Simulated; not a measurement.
# LiMgAlH6: a ladder of calculations

Cell of run 1: a computed structure from the Materials Project (it need not be an observed phase).

Space group P321 (No. 150); a = 8.0005, c = 4.3738 Å, γ = 120.00°.

| site | Wyckoff | site symmetry | x | y | z |
| --- | --- | --- | --- | --- | --- |
| Li | 3f | .2. | 0.2958 | 0.2958 | 0.5000 |
| Mg | 3e | .2. | 0.6367 | 0.6367 | 0.0000 |
| Al7 | 1a | 32. | 0.0000 | 0.0000 | 0.0000 |
| Al8 | 2d | 3.. | 0.3333 | 0.6667 | 0.4968 |
| H10 | 6g | 1 | 0.2092 | 0.0943 | 0.7793 |
| H16 | 6g | 1 | 0.8740 | 0.4554 | 0.7294 |
| H22 | 6g | 1 | 0.5413 | 0.7639 | 0.7236 |

One atom of each set is listed.

Relaxed positions (PBE, cell held):

Li (0.2961, 0.2961, 0.5000)
Mg (0.6376, 0.6376, 0.0000)
Al7 (0.0000, 0.0000, 0.0000)
Al8 (0.3333, 0.6667, 0.4977)
H10 (0.2093, 0.0950, 0.7805)
H16 (0.8735, 0.4541, 0.7284)
H22 (0.5407, 0.7635, 0.7227)

All runs are DFT with the program (plane waves and PAW, scalar-relativistic unless spin–orbit coupling is named, Γ-centred meshes, Fermi–Dirac smearing where given) in this cell.

Run 1: PBE, atoms as given; 420 eV, 4×4×6 k-points, smearing 0.02 eV.
Run 2: PBE, atoms relaxed; 420 eV, 4×4×6 k-points, smearing 0.02 eV.
Run 3: r2SCAN, at the relaxed atoms; 500 eV, 4×4×6 k-points, smearing 0.02 eV.

```
run  Mg V_zz (η)  Al7 V_zz (η)  Al8 V_zz (η)  H16 V_zz (η)  H22 V_zz (η)
  1  0.29 (0.23)   0.26 (0.00)   0.34 (0.00)   0.73 (0.55)   0.67 (0.65)
  2  0.31 (0.19)   0.29 (0.00)   0.35 (0.00)   0.74 (0.53)   0.69 (0.63)
  3            ?             ?             ?             ?             ?
```

V_zz in 10²¹ V/m²; 5 of the 7 sets of like atoms are followed.

Question: Estimate the row of run 3.

Answer: Mg: 0.32 (0.06); Al7: 0.36 (0.00); Al8: 0.36 (0.00); H16: 0.75 (0.54); H22: 0.69 (0.64). It lies nearest to run 2, from whose tensors on these sites it differs by 0.07 at most (largest principal value of the difference, on Al7). Taken one at a time, the functional (r2SCAN with its higher cutoff) moves the tensors on these sites by up to 0.07 (largest principal value of the change, on Al7), the positions of the atoms (as given or relaxed) by 0.03 (Al7).

With these PAW files V_zz is typically within 2 to 3 % of all-electron values, but misses above 10 % occur on Al.

Time and hardware: 3 timed runs behind this (inputs of 27 atoms) needed 30 to 70 s of wall time each, on one thread of Arm Neoverse V1. Launch command: `dft run input.yaml --threads 1 --pin off --max-ram 2560MiB --backend cpu --events-out ev --progress --plain --runs-dir out`. The hosts were shared, so the times are rough. The program was a development build.
